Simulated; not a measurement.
All numbers below come from an electronic-structure code, DFT PBE, scalar-relativistic, plane waves, PAW. Settings: cutoff 420 eV, Γ-centred meshes spaced at most about 0.3 Å⁻¹ (2π included), Gaussian smearing. No spin polarisation.

These are static total energies at zero pressure.

Two forms of HfC were relaxed alike.

1.

Space group F-43m (No. 216). a = 5.045 Å, b = 5.045 Å, c = 5.045 Å, α = 90.00°, β = 90.00°, γ = 90.00°
```tsv
atom	site	symmetry	x	y	z
Hf	4c	-43m	0.2500	0.2500	0.2500
C	4a	-43m	0.0000	0.0000	0.0000
```

2.

Space group I-4m2 (No. 119). a = 4.021 Å, b = 4.021 Å, c = 3.572 Å, α = 90.00°, β = 90.00°, γ = 90.00°
| atom | site | symmetry | x | y | z |
| --- | --- | --- | --- | --- | --- |
| Hf | 2d | -4m2 | 0.5000 | 0.0000 | 0.2500 |
| C | 2a | -4m2 | 0.0000 | 0.0000 | 0.0000 |

Problem. Which would you expect to be lower, and how large is the difference?

Solution. Cell 2 is lower, by 7 meV/atom. Cell 1 has the zinc blende type, space group F-43m (No. 216), 16.0 Å³/atom and a gap of 0.29 eV on its mesh; cell 2 has space group I-4m2 (No. 119), 14.4 Å³/atom and a gap of 0.05 eV. The denser one is the lower, and pressure would at first widen the difference. In cell 1, Hf has 4 C at 2.18 Å; C is surrounded by 4 Hf at 2.18 Å. In cell 2, Hf has 4 C at 2.20 Å; C has 4 Hf at 2.20 Å. Both come from invented guesses. Shaken at random and relaxed again, cell 2 falls into a cell with the anti-nickel arsenide type, space group P6_3/mmc (No. 194), 0.43 eV/atom lower, so it is a saddle point or a shallow minimum. The lowest form computed isn't among them: it has the rock salt type, space group Fm-3m (No. 225), 12.6 Å³/atom, is reached from a cell as deposited in COD and lies 0.63 eV/atom below the best shown.

These runs have no spin–orbit coupling, which can matter for Hf. Kohn–Sham gaps at this level usually fall short of measured ones. Cells without such a test can be saddle points. Some structure types and database cells were kept out of the candidates from the start, so a known form may be missing.
